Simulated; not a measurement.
# Compressing B2O3: a fit and a missing row

B2O3, Cmc2_1, a = 7.809 Å, b = 4.617 Å, c = 4.132 Å. The structure is a COD entry; whether it is the stable form wasn't checked. The program: r2SCAN, PAW, 500 eV, Γ-centred 6×6×6 mesh on 10 atoms, Gaussian smearing 0.02 eV; no spin polarisation. Shape and atoms are relaxed at each volume; pressure is positive in compression.

```
V (Å³/atom) P (GPa)
      6.554        ?
      6.778    17.83
      7.001    11.22
      7.225     5.35
      7.448    -0.02
      7.672    -4.91
      7.895    -9.53
      8.193   -15.29
```

Problem. Take V0 = 7.448 Å³/atom, count pressures from its P0 = -0.02 GPa, fit the third-order Birch–Murnaghan form to the other rows, and predict the missing pressure.

Solution. With the Eulerian strain f = ½[(V0/V)^(2/3) − 1] and y = (P − P0)/[3f(1 + 2f)^(5/2)], the form is the line y = B0 + 1.5 B0 (B0′ − 4) f. Rows (f, y): 0.03243, 156.8; 0.02106, 160.5; 0.01024, 166.2; -0.00978, 175.1; -0.01906, 183.3; -0.03079, 193.8. Means f = 0.0006833, y = 172.62; Σ(Δf)² = 0.003004, ΣΔfΔy = -1.714; the slope is their ratio. y = 173.0 − 570.5 f GPa, so B0 = 173.0 GPa and B0′ = 4 + 2 × (-570.5)/(3 × 173.0) = 1.80. At V = 6.554, f = 0.04449, y = 147.62 and P = 24.36 GPa. The run gave 25.42 GPa, so the fit is 1.06 GPa too low, 2.6 % of the span of the series, against an rms of 0.16 GPa on the fitted rows. The row lies outside the fitted range. The points of y bend away from a line: a fourth-order term fitted to them gives P = 25.64 GPa at this row's volume (the line 24.36, the run 25.42). A B0′ outside 2 to 8 is unusual except in layered or molecular crystals, and here it hangs on few rows.

Wall times with 10 atoms in the input, where recorded: r2SCAN cell relaxation, 88 s; r2SCAN fixed-volume relaxation (7 runs), 90 s to 2.9 min each. They ran on 2 threads of Arm Neoverse V2 or Intel Xeon at 2.5 GHz (Skylake/Cascade Lake). Launch command: `dft run input.yaml --threads 2 --pin off --max-ram 5120MiB --backend cpu --events-out ev --progress --plain --runs-dir out`. Each time covers all that its run computed. The hosts were shared with other jobs. The program was a development build.
